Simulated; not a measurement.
# Li7Br3O2 (I4/mmm): equation of state, part 2 of 2

## (8) Single point, PBE, 15.54 Å³/atom (volume scaled by 1.06)

Contents of input.yaml:

```yaml
crystal:
  lattice:
    - [-2.0570688692, 2.0570688692, 11.0169165463]
    - [2.0570688692, -2.0570688692, 11.0169165463]
    - [2.0570688692, 2.0570688692, -11.0169165463]
  atoms:
    - { symbol: Br, position: [0.5, 0.5, 0.0] }
    - { symbol: Br, position: [0.6866, 0.6866, 0.0] }
    - { symbol: Br, position: [0.3134, 0.3134, 0.0] }
    - { symbol: O, position: [0.9067, 0.9067, 0.0] }
    - { symbol: O, position: [0.0933, 0.0933, 0.0] }
    - { symbol: Li, position: [0.8135, 0.8135, 0.0] }
    - { symbol: Li, position: [0.1865, 0.1865, 0.0] }
    - { symbol: Li, position: [0.0, 0.0, 0.0] }
    - { symbol: Li, position: [0.9067, 0.4067, 0.5] }
    - { symbol: Li, position: [0.4067, 0.9067, 0.5] }
    - { symbol: Li, position: [0.0933, 0.5933, 0.5] }
    - { symbol: Li, position: [0.5933, 0.0933, 0.5] }
hamiltonian:
  xc: pbe
  pseudopotentials: { kind: paw }
kpoints:
  mp_grid: { grid: [9, 9, 9] }
scf:
  occupations: { method: fermi_dirac, width: 0.05 }
output:
  forces: true
  stress: true
  eigenvalues: true
```

Potentials or basis: built-in PAW.

Launch:

```console
dft run input.yaml --threads 4 --pin off --max-ram 11264MiB --backend cpu --events-out ev --progress --plain --runs-dir out
```

The log of the run:

```text
Warning: RAYON_NUM_THREADS=4 ignored (pool sized by the plan → 4); use --threads N
basis.fft_grid_basis auto: the FFT boxes are laid along the combinations [[1, 0, 1], [0, 1, 1], [0, 0, 1]] of the cell's own vectors, 4.114, 4.114 and 11.395 Å long. The dense box has 30×30×80 points. Along the cell's own vectors, as sized, it would have 80×80×80, 7.11 times as many. Of the 16 symmetry operations that the crystal satisfies within crystal.symmetry.tolerance (time reversal apart; of a slab, those that keep its plane) the dense box along the cell's own vectors carries 16, and the one as laid loses 12 of those. basis.fft_grid_basis: typed keeps the cell's own vectors: state it where this run's energies or levels are differenced outside the engine with another run's, or held beside a run that keeps those vectors.
Engine: dft, aarch64-unknown-linux-gnu
Pseudopotentials: kind: paw
Pseudopotential: Br, paw, valence charge 7, recommended cutoff 420 eV (normal), Br.paw
Pseudopotential: O, paw, valence charge 6, recommended cutoff 420 eV (normal), O.paw
Pseudopotential: Li, paw, valence charge 3, recommended cutoff 420 eV (normal), Li.paw
Functional definition: PBE
  parameter kappa = 0.804
  parameter beta = 0.06672455060314922
  exchange = pbe_x(kappa = kappa, mu = beta*pi^2/3)
  correlation = pbe_c(beta = beta)
Crystal: 12 atoms, lattice volume = 186.474 Å³
Basis set: ecut = 420 eV, 3649 PW (Γ), FFT grids on a1+a3, a2+a3, a3, exchange–correlation on 60×60×160 points (8 copies of the dense FFT grid, shifted against one another)
Bands: 39, of which v1, the nominal top of the filled ones, is band 27 counted from 1 (26 counted from 0)
Symmetry: 16 space group operations
Space group: I4/mmm (ITA 139), of the structure as read, at distance tolerance 5.7e-5 Å
k-points: 75 of 729
Non-local potential: Br, projectors of the file, l = 0: 2, l = 1: 2, l = 2: 2
Non-local potential: O, projectors of the file, l = 0: 2, l = 1: 2, l = 2: 1
Non-local potential: Li, projectors of the file, l = 0: 3, l = 1: 2, l = 2: 1
PAW form: soft (Blöchl's): semilocal exchange-correlation on the pseudo side does not see the compensation charge
PAW one-centre angular grid: Br, 110 points (default); XC on 64 Gauss nodes
PAW one-centre angular grid: O, 110 points (default); XC on 64 Gauss nodes
PAW one-centre angular grid: Li, 110 points (default); XC on 64 Gauss nodes
Initial density: superposition of atomic densities (neutral atoms: chi_scale 0, normalization atom), corrected by the library's trained network
Initial wavefunctions: pseudopotential atomic-orbital guess
Functional: x = pbe(κ = 0.804, μ = 0.2195149727645171), c = pbe(β = 0.06672455060314922)
SCF iter   1: F=—  HF=-10932.193307 eV  |F-HF|=—  |Δ(HF+E_count)|=         —  Δρ=8.90e-4  dr2=2.97e-3  ethr=1.77e-3  ⟨swp⟩=9.6  Hψ=16643  notcnv=0  defer=61
preconditioner: auto → Resta (q_TF=auto, 2.219 Å⁻¹)  ε∞=3.1  [insulator: Δε(μ)=3.723 eV  Ē_g=11.825 eV  σ=0.050 eV  W_gap=1.00  n_scr=34 (ndim 8)  ℏωp=17.2 eV  f_vac=0.000  D(μ)=0.00/eV (n_scr^D=0)  ε∞_Penn≈3.1]
SCF iter   2: F=—  HF=-10932.194490 eV  |F-HF|=—  |Δ(HF+E_count)|=   1.18e-3  Δρ=5.45e-4  dr2=7.63e-4  ethr=5.50e-6  ⟨swp⟩=2.2  Hψ=4928  notcnv=0  defer=155
SCF iter   3: F=—  HF=-10932.194581 eV  |F-HF|=—  |Δ(HF+E_count)|=   9.11e-5  Δρ=4.61e-4  dr2=3.17e-4  ethr=1.41e-6  ⟨swp⟩=2.0  Hψ=3973  notcnv=0  defer=36
automatic band count: iteration 3 solves 36 bands in place of 39: the levels show a gap, and the empty bands left out lie too high to hold charge; the band table lists the bands solved (type scf.n_extra_bands for more)
SCF iter   4: F=—  HF=-10932.194549 eV  |F-HF|=—  |Δ(HF+E_count)|=   3.26e-5  Δρ=1.17e-4  dr2=2.78e-5  ethr=5.87e-7  ⟨swp⟩=2.0  Hψ=3515  notcnv=0  defer=36
SCF iter   5: F=—  HF=-10932.194537 eV  |F-HF|=—  |Δ(HF+E_count)|=   1.13e-5  Δρ=3.64e-5  dr2=2.85e-6  ethr=5.14e-8  ⟨swp⟩=2.0  Hψ=4498  notcnv=0  defer=36
SCF iter   6: F=—  HF=-10932.194537 eV  |F-HF|=—  |Δ(HF+E_count)|=   3.60e-8  Δρ=7.73e-6  dr2=1.37e-7  ethr=5.27e-9  ⟨swp⟩=2.8  Hψ=3797  notcnv=0  defer=36
SCF iter   7: F=-10932.194537 eV  HF=-10932.194537 eV  |F-HF|=7.80e-10  |Δ(HF+E_count)|=   1.61e-8  Δρ=1.30e-6  dr2=5.57e-9  ethr=1.85e-10  ⟨swp⟩=9.3  Hψ=11133  notcnv=0
SCF 1 converged in 7 iterations: F = -10932.194537 eV  dr2 = 5.57e-9
SCF converged after 7 iterations
Free energy (F): -10932.194537 eV
Harris-Foulkes:  -10932.194537 eV  (|F-HF|=7.80e-10)
Internal energy: -10932.194537 eV  (E = F + TS)
E sigma→0 (E₀):  -10932.194537 eV
Fermi energy:    4.603001 eV
--- Per-component energies (eV) ---
  E_band       = -671.650751
  E_kinetic    = 902.711340
  E_local      = -2444.031548  (includes V_loc(G=0)·N_el)
  E_nonlocal   = 74.062481
  E_hartree    = 795.360034
  E_xc         = -1020.086752
  E_vxc        = -600.798373  (∫ρ·V_xc dr)
  E_paw        = -7202.379784  (= ΣΔE_a)
  E_vpaw       = -194.320999  (= ΣTr[D̂ρ^β])
  E_aug_tail   = 0.005013  (compensation charges beyond the density's cutoff)
  E_ewald      = -2037.835322
  E_smearing   = -0.000000  (= −TS)
  E_closure    = 0.000000  (closes the sum)
  Σ components = -10932.194537   (vs F -10932.194537, Δ=0.00e0)
--- Forces (eV/Å), atoms counted from 1 ---
  atom   1  Br     0.00000000     0.00000000     0.00000000
  atom   2  Br     0.00000000     0.00000000     0.19398801
  atom   3  Br     0.00000000     0.00000000    -0.19398801
  atom   4  O      0.00000000    -0.00000000    -0.06241006
  atom   5  O     -0.00000000    -0.00000000     0.06241006
  atom   6  Li     0.00000000     0.00000000     0.55032630
  atom   7  Li     0.00000000     0.00000000    -0.55032630
  atom   8  Li    -0.00000000     0.00000000    -0.00000000
  atom   9  Li     0.00000000    -0.00000000    -0.02854478
  atom  10  Li     0.00000000     0.00000000    -0.02854478
  atom  11  Li     0.00000000     0.00000000     0.02854478
  atom  12  Li    -0.00000000     0.00000000     0.02854478
  max |Σ_I F_I| component: 3.47e-18 eV/Å
--- Stress (GPa, compression-positive) ---
       -3.351592       0.000000       0.000000
        0.000000      -3.351592       0.000000
        0.000000       0.000000      -3.615653
  P = ⅓ Tr σ = -3.4396 GPa (-34.396 kbar)
--- Band table (eV; the first three rows and the last of 75) ---
  k-point 0: bands = ["-42.2023", "-42.2019", "-41.2684", "-41.2470", "-41.2405", "-41.2235", "-41.2235", "-12.1526", "-12.0384", "-11.6188", "-11.4855", "-11.3356", "-0.5763", "-0.3665", "0.2274", "0.2274", "0.3871", "0.3871", "0.4925", "0.9539", "0.9539", "1.8505", "1.9846", "1.9846", "2.2774", "2.3162", "2.3162", "6.3757", "7.8941", "8.0385", "8.6523", "8.6537", "9.6082", "9.8257", "9.8981", "10.8030"]
  k-point 1: bands = ["-42.2022", "-42.2019", "-41.2675", "-41.2455", "-41.2400", "-41.2248", "-41.2248", "-12.1241", "-12.0358", "-11.5875", "-11.5011", "-11.3389", "-0.5635", "-0.4228", "0.0829", "0.1482", "0.2124", "0.2452", "0.6470", "0.7673", "0.8019", "1.9950", "2.0031", "2.0585", "2.2416", "2.2711", "2.3472", "6.8424", "8.0060", "8.2593", "8.9969", "9.0207", "9.5371", "9.6023", "10.0383", "10.7056"]
  k-point 2: bands = ["-42.2021", "-42.2019", "-41.2653", "-41.2419", "-41.2385", "-41.2282", "-41.2281", "-12.0658", "-12.0358", "-11.5455", "-11.4802", "-11.3384", "-0.5073", "-0.4645", "-0.2559", "-0.1860", "-0.1111", "-0.0246", "0.3187", "0.4561", "0.9889", "1.9378", "2.0603", "2.0843", "2.2940", "2.4229", "2.4363", "7.6179", "8.5212", "8.7717", "9.5344", "9.6959", "9.7468", "9.7533", "9.7786", "9.9042"]
  k-point 74: bands = ["-42.2023", "-42.2019", "-41.2679", "-41.2462", "-41.2402", "-41.2242", "-41.2241", "-12.1285", "-12.0507", "-11.5501", "-11.5493", "-11.3311", "-0.7393", "-0.1119", "0.0537", "0.1545", "0.1996", "0.6374", "0.6425", "0.6612", "0.8113", "1.9109", "1.9417", "2.0630", "2.2321", "2.3142", "2.3349", "6.9837", "7.3953", "8.1278", "8.7284", "9.0061", "9.3200", "9.8822", "10.5606", "11.0585"]
```

Wall time 9.2 s (4 threads of Arm Neoverse V1, shared host); peak memory 0.76 GiB.

Results:

- Free energy: -10932.1945 eV
- Pressure: -3.4 GPa
- Largest force: 0.550 eV/Å
- Band gap on the k mesh: 3.75 eV, indirect (least direct gap 4.06 eV)

Caveat: odd divisions of the mesh miss points on the zone boundary, where band edges often lie, so the gap on the mesh can be too wide.

## (9) Equation of state, PBE

Potentials or basis: built-in PAW.

This step only gathers the single runs of the series.

What came out:

```
Equilibrium volume                        : 14.10 Å³/atom
Bulk modulus at fixed shape and positions : 43 GPa
Pressure derivative of the bulk modulus   : 4.1
```

Energy against volume, from the lowest point:
| volume (Å³/atom) | energy (meV/atom) |
| --- | --- |
| 13.780 | 0.98 |
| 14.073 | 0.00 |
| 14.367 | 0.67 |
| 14.660 | 2.83 |
| 14.953 | 6.34 |
| 15.246 | 11.04 |
| 15.539 | 16.83 |

Caveat: the cell was scaled at fixed shape and fractional positions, which overstates the stiffness of a crystal with free parameters, most of all of layers and chains.
